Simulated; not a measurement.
**SCF convergence of WO$_{3}$ against the length of the Broyden history**

The calculation used DFT PBE, scalar-relativistic, plane waves, PAW.

```
W O
1.0
     7.72025    0.00000    0.00000
     0.00000    3.85969    0.00000
     0.00000    0.00000    3.86677
W O
2 6
Direct
  0.75000 0.00000 0.01077
  0.25000 0.00000 0.98923
  0.25000 0.50000 0.01034
  0.75000 0.50000 0.98966
  0.75000 0.00000 0.49664
  0.25000 0.00000 0.50336
  0.50000 0.00000 0.00000
  0.00000 0.00000 0.00000
```

The plane-wave cutoff is 420 eV and the Γ-centred k-mesh is 6×10×10. The occupation rule is Gaussian smearing, 0.02 eV and the spin treatment is unpolarised.

Each run starts from superposed atomic densities and uses Broyden mixing with its automatic preconditioner, at most 120 iterations and the default threshold on the density residual; only the length of the Broyden history differs.

Order these values of the length of the Broyden history from fewest iterations to most.
A. 16
B. 3
C. 1
D. 2

A (8 iterations), B (9 iterations), D (13 iterations), C (35 iterations).

| length of the Broyden history | iterations | converged | density residual (eV) at iterations 1, 3, 5 |
| --- | --- | --- | --- |
| 1 | 35 | yes | 51 0.2 0.0019 |
| 2 | 13 | yes | 51 0.2 0.0013 |
| 3 | 9 | yes | 51 0.2 0.00015 |
| 16 | 8 | yes | 51 0.2 0.00015 |

This form isn't the usual stable structure of the compound.

Cost: 4 runs of about 7.7 core-minutes in all, on Intel Xeon Processor @ 2.70GHz (shared hosts).